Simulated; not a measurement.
# LiRhO2: a line through a two-coordinate scan

Aim: follow the energy of LiRhO₂ (R-3m, No. 166; 4 atoms in the cell) along one coordinate, lattice constant a (and b), with the other held at lattice constant c = 13.815 Å.

The COD entry's cell or inner coordinates are ideal or old and differ from later refinements, so a difference from it is no clean test against experiment.

Program: an electronic-structure code. Level of theory: DFT PBE, scalar-relativistic, plane waves, PAW. These are calculated values, not measurements.

40 further runs of the same task are left out: 40 set aside as unsound or not needed.

## (1) The starting structure

Symmetry: R-3m, No. 166, trigonal system. The conventional cell has a = 3.078 Å, b = 3.078 Å, c = 14.169 Å, α = 90.00°, β = 90.00°, γ = 120.00°. Li (site symmetry -3m) is surrounded by 6 O at 2.20 Å. Rh (site symmetry -3m) has 6 O at 2.08 Å as nearest neighbours. O (site symmetry 3m) is surrounded by 3 Rh at 2.08 Å and 3 Li at 2.20 Å.

Coordinates:

```
CELL_PARAMETERS angstrom
1.53917 0.88864 4.72310
-1.53917 0.88864 4.72310
0.00000 -1.77728 4.72310
ATOMIC_POSITIONS crystal
Li 0.50000 0.50000 0.50000
Rh 0.00000 0.00000 0.00000
O 0.25761 0.25761 0.25761
O 0.74239 0.74239 0.74239
```

It is the result of an earlier relaxation at this level (volume 9.69 Å³/atom; gap on the mesh: 1.39 eV).

## (2) What is varied

The energy is mapped over the lattice constants a and c of the conventional cell.

The axes are (1) lattice constant a (and b): 9 values from 2.986 to 3.171 Å; (2) lattice constant c: 9 values from 13.461 to 14.878 Å.

Nothing else is relaxed (fractional coordinates fixed). Energies count from the relaxed crystal. Points are written as (first, second).

## (3) Point (2.986 Å, 13.815 Å)

The input, input.yaml:

```yaml
crystal:
  lattice:
    - [1.493, 0.8619839518, 4.6050333334]
    - [-1.493, 0.8619839518, 4.6050333334]
    - [0.0, -1.7239679039, 4.6050333333]
  atoms:
    - { symbol: Li, position: [0.5, 0.5, 0.5] }
    - { symbol: Rh, position: [0.0, 0.0, 0.0] }
    - { symbol: O, position: [0.2576090277, 0.2576090277, 0.2576090277] }
    - { symbol: O, position: [0.7423909723, 0.7423909723, 0.7423909723] }
basis:
  ecutwfc: 520.0
kpoints:
  mp_grid: { grid: [12, 12, 12] }
hamiltonian:
  xc: pbe
scf:
  occupations: { method: gaussian, width: 0.05 }
output:
  forces: true
  stress: true
  eigenvalues: true
```

Command:

```console
> dft run input.yaml --threads 1 --pin off --max-ram 2048MiB --backend cpu --events-out ev --progress --plain --runs-dir out
```

The program printed (excerpt; [...] marks lines left out):

```text
Warning: RAYON_NUM_THREADS=1 ignored (pool sized by the plan → 1); use --threads N
[...]
Pseudopotentials: kind: paw
Pseudopotential: Li, paw, valence charge 3, recommended cutoff 420 eV (normal), Li.paw
Pseudopotential: Rh, paw, valence charge 17, recommended cutoff 420 eV (normal), Rh.paw
Pseudopotential: O, paw, valence charge 6, recommended cutoff 420 eV (normal), O.paw
Functional definition: PBE
[...]
Crystal: 4 atoms, lattice volume = 35.558 Å³
Basis set: ecut = 520 eV, 953 PW (Γ), FFT grids on a1−a3, a2−a3, a3, exchange–correlation on 48×48×80 points (8 copies of the dense FFT grid, shifted against one another)
Bands: 20, of which v1, the nominal top of the filled ones, is band 16 counted from 1 (15 counted from 0)
Symmetry: 12 space group operations
Space group: R-3m (ITA 166), of the structure as read, at distance tolerance 3.3e-5 Å
k-points: 189 of 1728
[...]
SCF iter   1: F=—  HF=-7742.212413 eV  |F-HF|=—  |Δ(HF+E_count)|=         —  Δρ=3.92e-3  dr2=1.76e-3  ethr=1.77e-3  ⟨swp⟩=5.9  Hψ=16887  notcnv=0
[...]
SCF iter   6: F=-7742.214365 eV  HF=-7742.214365 eV  |F-HF|=4.51e-10  |Δ(HF+E_count)|=   9.01e-9  Δρ=1.93e-6  dr2=3.47e-10  ethr=2.55e-11  ⟨swp⟩=1.5  Hψ=11479  notcnv=0
[...]
SCF converged after 6 iterations
Free energy (F): -7742.214365 eV
[...]
E sigma→0 (E₀):  -7742.214365 eV
Fermi energy:    13.911698 eV
[...]
--- Forces (eV/Å), atoms counted from 1 ---
  atom   1  Li    -0.00000000    -0.00000000     0.00000000
  atom   2  Rh    -0.00000000    -0.00000000    -0.00000000
  atom   3  O     -0.00000000     0.00000000    -1.02514455
  atom   4  O      0.00000000    -0.00000000     1.02514455
[...]
--- Stress (GPa, compression-positive) ---
       21.926468      -0.000000       0.000000
       -0.000000      21.926468       0.000000
        0.000000       0.000000      15.293408
  P = ⅓ Tr σ = 19.7154 GPa (197.154 kbar)
--- Band table (eV; the first three rows and the last of 189) ---
  k-point 0: bands = ["-65.6477", "-33.5216", "-33.5216", "-33.5121", "-32.2453", "-7.0920", "-5.4375", "5.4307", "6.2505", "6.2505", "10.1102", "10.1102", "10.3499", "11.1351", "11.1351", "13.0084", "15.8543", "15.8543", "17.5816", "19.6232"]
[...]
```

Run time: 4.3 s. Hardware: 1 thread of Intel Xeon 6975P-C (Granite Rapids), shared host; peak memory 0.48 GiB.

That is 46.0 meV/atom from the zero.

## (4) Grid point (3.032 Å, 13.815 Å)

Edit input.yaml of step 3 so:

```diff
@@ -2,5 +2,5 @@
   lattice:
-    - [1.493, 0.8619839518, 4.6050333334]
-    - [-1.493, 0.8619839518, 4.6050333334]
-    - [0.0, -1.7239679039, 4.6050333333]
+    - [1.5161, 0.875320743, 4.6050333334]
+    - [-1.5161, 0.875320743, 4.6050333334]
+    - [0.0, -1.7506414864, 4.6050333333]
   atoms:
```

Command:

```console
> dft run input.yaml --threads 1 --pin off --max-ram 2048MiB --backend cpu --events-out ev --progress --plain --runs-dir out
```

The program printed (excerpt; [...] marks lines left out):

```text
[...]
SCF converged after 6 iterations
Free energy (F): -7742.330499 eV
[...]
E sigma→0 (E₀):  -7742.330499 eV
Fermi energy:    13.248629 eV
[...]
--- Forces (eV/Å), atoms counted from 1 ---
  atom   1  Li    -0.00000000     0.00000000    -0.00000000
  atom   2  Rh     0.00000000     0.00000000    -0.00000000
  atom   3  O     -0.00000000     0.00000000    -0.58915640
  atom   4  O      0.00000000    -0.00000000     0.58915640
[...]
--- Stress (GPa, compression-positive) ---
       11.901397      -0.000000       0.000000
       -0.000000      11.901397       0.000000
        0.000000       0.000000       9.750772
  P = ⅓ Tr σ = 11.1845 GPa (111.845 kbar)
--- Band table (eV; the first three rows and the last of 189) ---
  k-point 0: bands = ["-66.1983", "-34.0813", "-34.0813", "-34.0325", "-32.8052", "-7.4272", "-5.8396", "5.1414", "5.8748", "5.8748", "9.6139", "9.6139", "9.9320", "10.6099", "10.6099", "12.4509", "15.1558", "15.1558", "16.7952", "18.9053"]
[...]
```

Run time: 4.4 s. Hardware: 1 thread of Intel Xeon 6975P-C (Granite Rapids), shared host; peak memory 0.48 GiB.

Energy on the map's scale: 16.9 meV/atom.

## (5) Point (3.078 Å, 13.815 Å)

Edit input.yaml of step 4 so:

```diff
@@ -2,5 +2,5 @@
   lattice:
-    - [1.5161, 0.875320743, 4.6050333334]
-    - [-1.5161, 0.875320743, 4.6050333334]
-    - [0.0, -1.7506414864, 4.6050333333]
+    - [1.5391669231, 0.8886384373, 4.6050333334]
+    - [-1.5391669231, 0.8886384373, 4.6050333334]
+    - [0.0, -1.7772768749, 4.6050333333]
   atoms:
```

Command:

```console
> dft run input.yaml --threads 1 --pin off --max-ram 2048MiB --backend cpu --events-out ev --progress --plain --runs-dir out
```

The program printed (excerpt; [...] marks lines left out):

```text
[...]
SCF converged after 6 iterations
Free energy (F): -7742.382815 eV
[...]
E sigma→0 (E₀):  -7742.382815 eV
Fermi energy:    12.627395 eV
[...]
--- Forces (eV/Å), atoms counted from 1 ---
  atom   1  Li     0.00000000    -0.00000000    -0.00000000
  atom   2  Rh    -0.00000000     0.00000000    -0.00000000
  atom   3  O     -0.00000000     0.00000000    -0.21630023
  atom   4  O      0.00000000    -0.00000000     0.21630023
[...]
--- Stress (GPa, compression-positive) ---
        3.243504      -0.000000       0.000000
       -0.000000       3.243504      -0.000000
        0.000000      -0.000000       5.182281
  P = ⅓ Tr σ = 3.8898 GPa (38.898 kbar)
--- Band table (eV; the first three rows and the last of 189) ---
  k-point 0: bands = ["-66.7263", "-34.6168", "-34.6168", "-34.5322", "-33.3444", "-7.7471", "-6.2244", "4.8664", "5.5185", "5.5185", "9.1420", "9.1420", "9.5284", "10.1067", "10.1067", "11.9108", "14.4844", "14.4844", "16.0460", "18.2261"]
[...]
```

Run time: 4.5 s. Hardware: 1 thread of Intel Xeon 6975P-C (Granite Rapids), shared host; peak memory 0.5 GiB.

That is 3.9 meV/atom from the zero.

## (6) Point (3.101 Å, 13.815 Å)

Edit input.yaml of step 5 so:

```diff
@@ -2,5 +2,5 @@
   lattice:
-    - [1.5391669231, 0.8886384373, 4.6050333334]
-    - [-1.5391669231, 0.8886384373, 4.6050333334]
-    - [0.0, -1.7772768749, 4.6050333333]
+    - [1.5507, 0.8952970623, 4.6050333334]
+    - [-1.5507, 0.8952970623, 4.6050333334]
+    - [0.0, -1.790594125, 4.6050333333]
   atoms:
@@ -22 +22,5 @@
   eigenvalues: true
+  write_density: true
+  write_potential: true
+  elf: true
+  volumetric_format: npy
```

Command:

```console
> dft run input.yaml --threads 1 --pin off --max-ram 2048MiB --backend cpu --events-out ev --progress --plain --runs-dir out
```

The program printed:

```text
Warning: RAYON_NUM_THREADS=1 ignored (pool sized by the plan → 1); use --threads N
basis.fft_grid_basis auto: the FFT boxes are laid along the combinations [[1, -1, 0], [0, 1, 0], [0, -1, 1]] of the cell's own vectors, 3.101, 4.941 and 3.101 Å long. The dense box has 24×40×24 points. Along the cell's own vectors, as sized, it would have 40×40×40, 2.78 times as many. Of the 12 symmetry operations that the crystal satisfies within crystal.symmetry.tolerance (time reversal apart; of a slab, those that keep its plane) the dense box along the cell's own vectors carries 12, and the one as laid loses 8 of those. basis.fft_grid_basis: typed keeps the cell's own vectors: state it where this run's energies or levels are differenced outside the engine with another run's, or held beside a run that keeps those vectors. Those combinations have planes normal to reciprocal vector 3, as the cell's own vectors have. Each planar average written beside output.write_density, output.write_potential has a row for each plane of the box: 24. The volumetric files lie along those combinations, not along the cell's own vectors: a cube or XSF file states them, and fields.json those of NumPy files.
Engine: dft, x86_64-unknown-linux-gnu
[... 5 set-up lines as earlier in the session ...]
  parameter kappa = 0.804
  parameter beta = 0.06672455060314922
  exchange = pbe_x(kappa = kappa, mu = beta*pi^2/3)
  correlation = pbe_c(beta = beta)
Crystal: 4 atoms, lattice volume = 38.360 Å³
Basis set: ecut = 520 eV, 1025 PW (Γ), FFT grids on a1−a2, a2, −a2+a3, exchange–correlation on 48×80×48 points (8 copies of the dense FFT grid, shifted against one another)
Bands: 20, of which v1, the nominal top of the filled ones, is band 16 counted from 1 (15 counted from 0)
[... 1 set-up line as earlier in the session ...]
Space group: R-3m (ITA 166), of the structure as read, at distance tolerance 3.4e-5 Å
k-points: 189 of 1728
Non-local potential: Li, projectors of the file, l = 0: 3, l = 1: 2, l = 2: 1
Non-local potential: Rh, projectors of the file, l = 0: 3, l = 1: 2, l = 2: 2, l = 3: 1
Non-local potential: O, projectors of the file, l = 0: 2, l = 1: 2, l = 2: 1
PAW form: soft (Blöchl's): semilocal exchange-correlation on the pseudo side does not see the compensation charge
PAW one-centre angular grid: Li, 110 points (default); XC on 64 Gauss nodes
PAW one-centre angular grid: Rh, 590 points (default); XC on 64 Gauss nodes
PAW one-centre angular grid: O, 110 points (default); XC on 64 Gauss nodes
Initial density: superposition of atomic densities (neutral atoms: chi_scale 0, normalization atom), corrected by the library's trained network
Initial wavefunctions: pseudopotential atomic-orbital guess
Functional: x = pbe(κ = 0.804, μ = 0.2195149727645171), c = pbe(β = 0.06672455060314922)
SCF iter   1: F=—  HF=-7742.385284 eV  |F-HF|=—  |Δ(HF+E_count)|=         —  Δρ=3.37e-3  dr2=1.33e-3  ethr=1.77e-3  ⟨swp⟩=5.9  Hψ=16645  notcnv=0
preconditioner: auto → none  [insulator: Δε(μ)=1.338 eV  Ē_g=11.400 eV  σ=0.050 eV  W_gap=1.00  n_scr=14 (ndim 8)  ℏωp=28.1 eV  f_vac=0.000  D(μ)=0.00/eV (n_scr^D=0)  ε∞_Penn≈7.1]
SCF iter   2: F=—  HF=-7742.387164 eV  |F-HF|=—  |Δ(HF+E_count)|=   1.88e-3  Δρ=1.35e-3  dr2=1.46e-4  ethr=4.16e-6  ⟨swp⟩=2.6  Hψ=8351  notcnv=0
SCF iter   3: F=—  HF=-7742.387352 eV  |F-HF|=—  |Δ(HF+E_count)|=   1.88e-4  Δρ=3.60e-4  dr2=8.96e-6  ethr=4.57e-7  ⟨swp⟩=2.0  Hψ=5464  notcnv=0
SCF iter   4: F=—  HF=-7742.387362 eV  |F-HF|=—  |Δ(HF+E_count)|=   9.82e-6  Δρ=5.57e-5  dr2=5.50e-7  ethr=2.80e-8  ⟨swp⟩=2.2  Hψ=5926  notcnv=0
iter 5 did not close the SCF: its close was put off for the readings that it lacked (scf_convergence_deferred on its scf_iter line)
SCF iter   5: F=-7742.387362 eV  HF=-7742.387362 eV  |F-HF|=1.79e-8  |Δ(HF+E_count)|=   1.63e-7  Δρ=1.23e-5  dr2=1.27e-8  ethr=1.72e-9  ⟨swp⟩=2.0  Hψ=6801  notcnv=0
SCF iter   6: F=-7742.387362 eV  HF=-7742.387362 eV  |F-HF|=3.00e-10  |Δ(HF+E_count)|=   2.19e-8  Δρ=2.22e-6  dr2=8.00e-10  ethr=3.96e-11  ⟨swp⟩=5.0  Hψ=22302  notcnv=0
SCF 1 converged in 6 iterations: F = -7742.387362 eV  dr2 = 8.00e-10
SCF converged after 6 iterations
Free energy (F): -7742.387362 eV
Harris-Foulkes:  -7742.387362 eV  (|F-HF|=3.00e-10)
Internal energy: -7742.387362 eV  (E = F + TS)
E sigma→0 (E₀):  -7742.387362 eV
Fermi energy:    12.326045 eV
--- Per-component energies (eV) ---
  E_band       = -293.339879
  E_kinetic    = 943.969642
  E_local      = -3125.787209  (includes V_loc(G=0)·N_el)
  E_nonlocal   = 419.498115
  E_hartree    = 1151.968573
  E_xc         = -379.387619
  E_vxc        = -479.641716  (∫ρ·V_xc dr)
  E_paw        = -3924.228321  (= ΣΔE_a)
  E_vpaw       = -355.317704  (= ΣTr[D̂ρ^β])
  E_aug_tail   = 0.001649  (compensation charges beyond the density's cutoff)
  E_ewald      = -2828.422190
  E_smearing   = -0.000000  (= −TS)
  E_closure    = -0.000000  (closes the sum)
  Σ components = -7742.387362   (vs F -7742.387362, Δ=0.00e0)
--- Forces (eV/Å), atoms counted from 1 ---
  atom   1  Li     0.00000000     0.00000000     0.00000000
  atom   2  Rh    -0.00000000    -0.00000000    -0.00000000
  atom   3  O     -0.00000000     0.00000000    -0.05110872
  atom   4  O      0.00000000    -0.00000000     0.05110872
  max |Σ_I F_I| component: 6.36e-18 eV/Å
--- Stress (GPa, compression-positive) ---
       -0.626103      -0.000000       0.000000
       -0.000000      -0.626103      -0.000000
        0.000000      -0.000000       3.212400
  P = ⅓ Tr σ = 0.6534 GPa (6.534 kbar)
--- Band table (eV; the first three rows and the last of 189) ---
  k-point 0: bands = ["-66.9823", "-34.8762", "-34.8762", "-34.7748", "-33.6069", "-7.9019", "-6.4109", "4.7339", "5.3470", "5.3470", "8.9144", "8.9144", "9.3315", "9.8627", "9.8627", "11.6470", "14.1582", "14.1582", "15.6842", "17.9001"]
  k-point 1: bands = ["-66.9815", "-34.8866", "-34.8786", "-34.7730", "-33.6060", "-7.8384", "-6.4397", "4.8332", "5.3459", "5.4061", "8.4210", "8.6259", "9.2960", "10.1275", "10.1609", "11.6523", "13.9153", "14.1067", "15.9715", "18.2923"]
  k-point 2: bands = ["-66.9792", "-34.9149", "-34.8850", "-34.7683", "-33.6035", "-7.6626", "-6.5158", "5.0665", "5.4242", "5.5580", "7.5039", "8.1966", "9.1925", "10.3944", "10.6091", "11.6389", "13.5006", "13.9915", "16.7480", "19.1731"]
  k-point 188: bands = ["-66.9822", "-34.8762", "-34.8762", "-34.7775", "-33.6041", "-7.7003", "-6.6872", "5.3970", "5.3970", "5.8167", "7.7163", "8.8010", "8.8010", "9.8734", "9.8734", "11.4284", "14.1531", "14.1531", "16.9979", "18.3530"]
```

Run time: 6.3 s. Hardware: 1 thread of Intel Xeon 6975P-C (Granite Rapids), shared host; peak memory 0.49 GiB.

The maps below are laid out on this run's own conventional cell (a, b, c = 3.101, 3.101, 13.815 Å).

Density in a lattice plane of the grid's cell (edges 3.10 and 13.82 Å, at 0.000 of the third edge), which holds Li and Rh and O.

Ten even steps from '0' (0.05 e/Å³) to '9' (15.07 e/Å³):
```
200000
000000
000000
000000
410001
100000
000000
000000
000000
600000
000000
000000
000000
100000
410001
000000
000000
000000
200000
940004
```
Columns run along the first of these edges and rows up along the second, over one cell in 6 and 20 even steps from the bottom left corner. Atoms in the plane (fractional): Li at (0.00, 0.50), Rh at (0.00, 0.00), O at (0.00, 0.26), O at (0.00, 0.74).

ELF in the same plane.

Values, 12 rows by 6 columns:
```
0.36 0.17 0.34 0.59 0.34 0.17
0.29 0.13 0.02 0.02 0.03 0.13
0.37 0.79 0.36 0.11 0.36 0.79
0.30 0.16 0.21 0.38 0.21 0.16
0.02 0.08 0.34 0.55 0.34 0.08
0.98 0.51 0.03 0.03 0.03 0.51
0.02 0.08 0.34 0.55 0.34 0.08
0.30 0.16 0.21 0.38 0.21 0.16
0.37 0.79 0.36 0.11 0.36 0.79
0.29 0.13 0.03 0.02 0.02 0.13
0.36 0.17 0.34 0.59 0.34 0.17
0.77 0.73 0.23 0.07 0.23 0.73
```
Columns run along the first of these edges and rows up along the second, over one cell in 6 and 12 even steps from the bottom left corner. Atoms in the plane (fractional): Li at (0.00, 0.50), Rh at (0.00, 0.00), O at (0.00, 0.26), O at (0.00, 0.74).

Both are smooth fields of the valence electrons: close to the nuclei they are not physical.

The highest ELF values outside the cores: 0.88 beside O, off the lines to its neighbours, 0.6 Å from O; 0.84 on the O–Rh line, 0.7 Å from O; 0.83 in the shell around O, 0.6 Å from O.

Energy on the map's scale: 2.7 meV/atom.

(Continued in part 2 of 2.)
